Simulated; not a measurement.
Which YAML input does this script hand to the engine? (Python API)

`gdmg.py`
```python
# -*- coding: utf-8 -*-
'''SCF run for GdMg.'''

import dft


def main():
    lattice = dft.Lattice.of(
        [3.824, 0.0, 0.0],
        [0.0, 3.824, 0.0],
        [0.0, 0.0, 3.824],
    )
    sites = [
        ('Gd', [0.0, 0.0, 0.0]),
        ('Mg', [0.5, 0.5, 0.5]),
    ]
    system = dft.Crystal(lattice=lattice)
    for symbol, position in sites:
        system = system.atom(symbol, position)
    system = system.moments(Gd=9.1)

    # the calculation
    base = (
        system.calculation()
        .functional(dft.Functional.PBE)
        .pseudopotentials('paw')
        .kpoints(mesh=(7, 7, 7))
        .occupations(dft.OccupationsMethod.FERMI_DIRAC, width=0.1)
        .spin(dft.SpinTreatment.COLLINEAR)
        .bader_charges()
        .band_table()
    )
    out = base.run(threads=1, backend='cpu')
    report = out.report

    print('%-22s %14.5f eV' % ('F = E - TS', report['free_energy_ev']))
    print('%-22s %14.5f eV' % ('E', report['internal_energy_ev']))
    print('%-22s %14.5f eV' % ('Harris-Foulkes', report['harris_foulkes_ev']))
    print('%-22s %14.5f eV' % ('Fermi level', report['fermi_energy_ev']))

    charges = out.bader_charges()
    for atom in charges.atoms:
        print(f'Bader charge {atom.symbol:2s} {atom.partial_charge_e:+.3f} e')

    print('energy terms (eV)')
    for term, value in report['components'].items():
        if abs(value) > 1e-9:
            print(f'  {term:26s} {value:16.5f}')

    print('band  energy (eV)  occupation, at k =', report['kpoints_frac'][0])
    for band, (e, occ) in enumerate(zip(report['eigenvalues_ev'][0], report['occupations'][0]), start=1):
        print(f'{band:4d} {e:12.4f} {occ:9.4f}')

    print(f'net moment {report["magnetization_mub"]:.3f} muB, absolute {report["absolute_magnetization_mub"]:.3f} muB')
    for index, (site, m) in enumerate(zip(out.lattice.sites, report['site_moments_mub'])):
        print(f'  {index:2d} {site.symbol:2s} {m:7.3f}')


if __name__ == '__main__':
    main()
```

`python gdmg.py` gives:
```text
DeckWarning: basis.ecutwfc = 420 eV, auto-derived from the records' recommended cutoffs: set by Gd (normal level)
DeckWarning: where an SCF of this run starts from atoms to list the orders of its open shells, Gd (site 0, from 0) starts with 6.64 μB on its 4f shell and 0.64 μB on its 5d shell, in the place of the 9.10 μB that the deck gives it: its open shells can hold no more by Hund's first rule. To start from spheres of the given moment, type scf.initial_density.shell_occupations: []
F = E - TS               -11256.27242 eV
E                        -11256.18941 eV
Harris-Foulkes           -11256.27242 eV
Fermi level                   9.42858 eV
Bader charge Gd +0.487 e
Bader charge Mg -0.487 e
energy terms (eV)
  e_band                           -396.22585
  e_kinetic                         475.81726
  e_local                         -3776.47773
  e_nonlocal                        387.48221
  e_hartree                        1469.12258
  e_xc                             -260.70773
  e_vxc                            -288.31249
  e_paw                           -6742.83411
  e_vpaw                           -132.99083
  e_augmentation_tail                -0.00000
  e_ewald                         -2808.59188
  e_smearing                         -0.08301
band  energy (eV)  occupation, at k = [0.0, 0.0, 0.0]
   1     -65.9094    1.0000
   2     -35.7752    1.0000
   3     -32.6633    1.0000
   4     -32.6633    1.0000
   5     -32.6633    1.0000
   6     -13.1143    1.0000
   7     -13.1143    1.0000
   8     -13.1143    1.0000
   9       3.6651    1.0000
  10       4.8200    1.0000
  11       4.8200    1.0000
  12       4.8200    1.0000
  13       4.8290    1.0000
  14       4.8290    1.0000
  15       4.8290    1.0000
  16       4.8404    1.0000
  17       8.7344    0.9990
  18       8.7344    0.9990
  19      12.8559    0.0000
  20      12.8559    0.0000
  21      12.8559    0.0000
  22      14.1534    0.0000
  23      14.1534    0.0000
net moment 7.494 muB, absolute 7.498 muB
   0 Gd   7.153
   1 Mg   0.026
```
(Warnings from the package without file and line.)

`input.yaml`:
```yaml
crystal:
  lattice:
    - [3.824, 0.0, 0.0]
    - [0.0, 3.824, 0.0]
    - [0.0, 0.0, 3.824]
  atoms:
    - { symbol: Gd, position: [0.0, 0.0, 0.0] }
    - { symbol: Mg, position: [0.5, 0.5, 0.5] }
kpoints:
  mp_grid: { grid: [7, 7, 7] }
hamiltonian:
  xc: pbe
  pseudopotentials: { kind: paw }
magnetization:
  spin_polarized: true
  per_species: { Gd: 9.1 }
scf:
  occupations: { method: fermi_dirac, width: 0.1 }
output:
  bader: true
  eigenvalues: true
```

The program run on that file:
```console
$ dft run input.yaml --threads 1 --pin off --max-ram 3072MiB --backend cpu --events-out ev --progress --plain --runs-dir out
Warning: where an SCF of this run starts from atoms to list the orders of its open shells, Gd (site 0, from 0) starts with 6.64 μB on its 4f shell and 0.64 μB on its 5d shell, in the place of the 9.10 μB that the deck gives it: its open shells can hold no more by Hund's first rule. To start from spheres of the given moment, type scf.initial_density.shell_occupations: []
Engine: dft, x86_64-unknown-linux-gnu
Pseudopotentials: kind: paw
Pseudopotential: Gd, paw, valence charge 18, recommended cutoff 420 eV (normal), Gd.paw
Pseudopotential: Mg, paw, valence charge 10, recommended cutoff 420 eV (normal), Mg.paw
Functional definition: PBE
  parameter kappa = 0.804
  parameter beta = 0.06672455060314922
  exchange = pbe_x(kappa = kappa, mu = beta*pi^2/3)
  correlation = pbe_c(beta = beta)
Crystal: 2 atoms, lattice volume = 55.918 Å³
Basis set: ecut = 420 eV, 1045 PW (Γ)
Bands: 23, of which v1, the nominal top of the filled ones, is band 14 counted from 1 (13 counted from 0)
Symmetry: 48 space group operations
Space group: Pm-3m (ITA 221), of the structure as read, at distance tolerance 3.8e-5 Å
Magnetic group: BNS 221.92 (UNI 1594), of the structure as read, at distance tolerance 3.8e-5 Å
k-points: 20 of 343
Non-local potential: Gd, projectors of the file, l = 0: 3, l = 1: 2, l = 2: 2, l = 3: 3
Non-local potential: Mg, projectors of the file, l = 0: 3, l = 1: 2, l = 2: 1
PAW form: soft (Blöchl's): semilocal exchange-correlation on the pseudo side does not see the compensation charge
PAW one-centre angular grid: Gd, 590 points (default); XC on 64 Gauss nodes
PAW one-centre angular grid: Mg, 110 points (default); XC on 64 Gauss nodes
Initial density: superposition of atomic densities (chi_scale 0.1, normalization cell)
Starting moments: Σ|m| = 9.1 μB on 1 of 2 sites
Initial wavefunctions: pseudopotential atomic-orbital guess
Functional: x = pbe(κ = 0.804, μ = 0.2195149727645171), c = pbe(β = 0.06672455060314922)
iter 1 solved again at ethr=5.82e-4 eV; its pass at ethr=3.10e-3 eV (dr2=1.63e-1 eV) is discarded
SCF iter   1: F=—  HF=-11256.100441 eV  |F-HF|=—  |Δ(HF+E_count)|=         —  Δρ=1.95e-2 (↑9.07e-3 ↓1.95e-2)  dr2=1.62e-1  dr2_m=8.32e-2  M=7.264 μB ∫|m|=7.264 μB  β_m=0.30  ethr=5.82e-4  ⟨swp⟩=1.0  Hψ=5235  notcnv=0
Mixer restart at iter 1: flushing history
preconditioner: auto → Kerker (q_TF=auto, 2.431 Å⁻¹)  [metal: Δε(μ)=0.069 eV  Ē_g=5.652 eV  σ=0.100 eV  W_gap=0.17  n_scr=18 (ndim 8)  ℏωp=17.2 eV  f_vac=0.000  D(μ)=3.47/eV (n_scr^D=32)]
spin=Collinear: Kerker preconditioning applied to the charge; magnetization (m = ρ↑ − ρ↓) channel mixes plain (no charge-response kernel on spin).
SCF iter   2: F=—  HF=-11256.144251 eV  |F-HF|=—  |Δ(HF+E_count)|=   4.38e-2  Δρ=1.68e-2 (↑7.14e-3 ↓1.68e-2)  dr2=1.34e-1  dr2_m=5.76e-2  M=7.287 μB ∫|m|=7.288 μB  β_m=0.44  ethr=5.79e-4  ⟨swp⟩=1.0  Hψ=920  notcnv=0
SCF iter   3: F=—  HF=-11256.257619 eV  |F-HF|=—  |Δ(HF+E_count)|=   1.13e-1  Δρ=6.18e-3 (↑3.51e-3 ↓6.18e-3)  dr2=1.94e-2  dr2_m=9.61e-3  M=7.386 μB ∫|m|=7.390 μB  β_m=0.57  ethr=4.80e-4  ⟨swp⟩=2.5  Hψ=1751  notcnv=0
SCF iter   4: F=—  HF=-11256.269278 eV  |F-HF|=—  |Δ(HF+E_count)|=   1.17e-2  Δρ=2.01e-3 (↑1.12e-3 ↓2.01e-3)  dr2=3.48e-3  dr2_m=7.05e-4  M=7.465 μB ∫|m|=7.470 μB  β_m=0.67  ethr=6.94e-5  ⟨swp⟩=2.0  Hψ=1895  notcnv=0  defer=2
SCF iter   5: F=—  HF=-11256.272112 eV  |F-HF|=—  |Δ(HF+E_count)|=   2.83e-3  Δρ=6.17e-4 (↑4.29e-4 ↓6.17e-4)  dr2=3.12e-4  dr2_m=7.22e-5  M=7.480 μB ∫|m|=7.485 μB  β_m=0.84  ethr=1.24e-5  ⟨swp⟩=2.0  Hψ=1416  notcnv=0  defer=2
SCF iter   6: F=—  HF=-11256.272412 eV  |F-HF|=—  |Δ(HF+E_count)|=   3.00e-4  Δρ=1.58e-4 (↑1.58e-4 ↓1.08e-4)  dr2=3.42e-5  dr2_m=1.54e-6  M=7.491 μB ∫|m|=7.495 μB  β_m=0.92  ethr=1.11e-6  ⟨swp⟩=2.0  Hψ=1480  notcnv=0  defer=2
SCF iter   7: F=—  HF=-11256.272421 eV  |F-HF|=—  |Δ(HF+E_count)|=   8.48e-6  Δρ=5.47e-5 (↑3.65e-5 ↓5.47e-5)  dr2=4.15e-6  dr2_m=2.96e-7  M=7.492 μB ∫|m|=7.497 μB  β_m=0.96  ethr=1.22e-7  ⟨swp⟩=2.4  Hψ=1286  notcnv=0  defer=2
SCF iter   8: F=—  HF=-11256.272424 eV  |F-HF|=—  |Δ(HF+E_count)|=   3.26e-6  Δρ=1.44e-5 (↑9.83e-6 ↓1.44e-5)  dr2=3.35e-7  dr2_m=9.71e-9  M=7.494 μB ∫|m|=7.498 μB  β_m=0.93  ethr=1.48e-8  ⟨swp⟩=2.1  Hψ=1518  notcnv=0  defer=2
SCF iter   9: F=—  HF=-11256.272424 eV  |F-HF|=—  |Δ(HF+E_count)|=   2.42e-8  Δρ=6.04e-6 (↑4.50e-6 ↓6.04e-6)  dr2=4.15e-8  dr2_m=5.37e-9  M=7.494 μB ∫|m|=7.498 μB  β_m=0.97  ethr=1.20e-9  ⟨swp⟩=2.0  Hψ=1486  notcnv=0  defer=2
SCF iter  10: F=-11256.272424 eV  HF=-11256.272424 eV  |F-HF|=3.26e-8  |Δ(HF+E_count)|=   6.07e-8  Δρ=7.23e-6 (↑1.01e-6 ↓7.23e-6)  dr2=2.85e-8  dr2_m=7.51e-9  M=7.494 μB ∫|m|=7.498 μB  ethr=1.48e-10  ⟨swp⟩=1.3  Hψ=2729  notcnv=0
SCF 1 converged in 10 iterations: F = -11256.272424 eV  dr2 = 2.85e-8
  greatest PAW one-centre occupation: 1.000 electrons in one spin orbital (limit 2), on the Mg atom at site 1 (counted from 0), in its partial waves of l = 0
SCF converged after 10 iterations
Magnetization: 7.4936 μB (17.7468 up, 10.2532 down)
Absolute magnetization: 7.4984 μB (∫|ρ↑−ρ↓|, with the PAW one-centre terms)
Spin contamination: 0.0278 ħ² per cell (⟨S²⟩ above its minimum at these occupations)
Per-site moments (μB) at R_I (Å): [(7.1527961756412095, 1.3660684719295735), (0.0263157956120732, 1.3660684719295735)]
Free energy (F): -11256.272424 eV
Harris-Foulkes:  -11256.272424 eV  (|F-HF|=3.26e-8)
Internal energy: -11256.189410 eV  (E = F + TS)
E sigma→0 (E₀):  -11256.230917 eV
Entropy (-TS):   -0.083014 eV (-41.507 meV/atom)
Fermi energy:    9.428581 eV
--- Per-component energies (eV) ---
  E_band       = -396.225852
  E_kinetic    = 475.817259
  E_local      = -3776.477730  (includes V_loc(G=0)·N_el)
  E_nonlocal   = 387.482207
  E_hartree    = 1469.122581
  E_xc         = -260.707731
  E_vxc        = -288.312486  (∫ρ·V_xc dr)
  E_paw        = -6742.834114  (= ΣΔE_a)
  E_vpaw       = -132.990828  (= ΣTr[D̂ρ^β])
  E_aug_tail   = -0.000001  (compensation charges beyond the density's cutoff)
  E_ewald      = -2808.591882
  E_smearing   = -0.083014  (= −TS)
  E_closure    = -0.000000  (closes the sum)
  Σ components = -11256.272424   (vs F -11256.272424, Δ=0.00e0)
--- Band table (eV; the first three rows and the last of 40) ---
  k-point 0 ↑: bands = ["-65.9094", "-35.7752", "-32.6633", "-32.6633", "-32.6633", "-13.1143", "-13.1143", "-13.1143", "3.6651", "4.8200", "4.8200", "4.8200", "4.8290", "4.8290", "4.8290", "4.8404", "8.7344", "8.7344", "12.8559", "12.8559", "12.8559", "14.1534", "14.1534"]
  k-point 1 ↑: bands = ["-65.9094", "-35.7735", "-32.6636", "-32.6633", "-32.6633", "-13.1577", "-13.1107", "-13.1107", "3.9336", "4.8094", "4.8226", "4.8226", "4.8241", "4.8336", "4.8336", "4.8384", "8.7468", "8.8527", "12.1217", "12.1217", "12.9112", "13.4551", "15.0038"]
  k-point 2 ↑: bands = ["-65.9094", "-35.7694", "-32.6643", "-32.6632", "-32.6632", "-13.2534", "-13.1025", "-13.1025", "4.6739", "4.7997", "4.8134", "4.8249", "4.8249", "4.8338", "4.8481", "4.8481", "8.3172", "9.1510", "11.2560", "11.2560", "13.0409", "13.1501", "16.1468"]
  k-point 19 ↓: bands = ["-65.9106", "-32.6667", "-32.6666", "-32.6666", "-32.6045", "-10.9570", "-10.9552", "-10.9552", "8.0379", "8.4943", "8.4943", "9.7475", "10.0071", "10.0128", "10.0128", "10.0488", "10.0643", "10.0643", "12.2039", "12.9855", "13.3609", "13.3609", "16.2303"]
--- Bader charges: 2 sites ---
  site symbol  charge [e]  shift [e]    m [muB]
     0     Gd      0.4865     0.0000     7.3727
     1     Mg     -0.4865     0.0000     0.1209
  estimated error of the sums over rays = 2.1e-4 e
```

Total energies depend on the potentials; only differences at equal settings carry meaning. A total without «per atom» is that of the cell as typed. Open f shells: without a Hubbard U, without spin-orbit coupling; the state reached hangs on the start and needn't be the lowest. The energy terms are those on the plane-wave grid, with the one-centre PAW part apart; e_band, e_vxc and e_vpaw aren't summands of the total. The computed bands are complete only to about 4.7 eV above the Fermi level. The levels shown are those of the first spin channel. The mesh is modest for a metal, so energies can be off by several to tens of meV an atom and pressures by half a GPa or more; differences at equal mesh fare better. The zero of the levels is a convention of the potentials, so an absolute Fermi energy is no work function. The structure is a deposited one; some such entries were measured under pressure or heat, so a shift against it needn't be the functional's error alone. Gaps and levels are Kohn-Sham values on a finite set of k-points, without spin-orbit coupling.

(A comment or docstring line of the script was reworded after the run, the code is as it ran; lines on the test bed's own set-up are left out of the output.)

Cost: 3 timed runs behind this (inputs of 2 atoms) took 8 to 9.2 s of wall time each, on one thread (processor not recorded). The program was a development build.
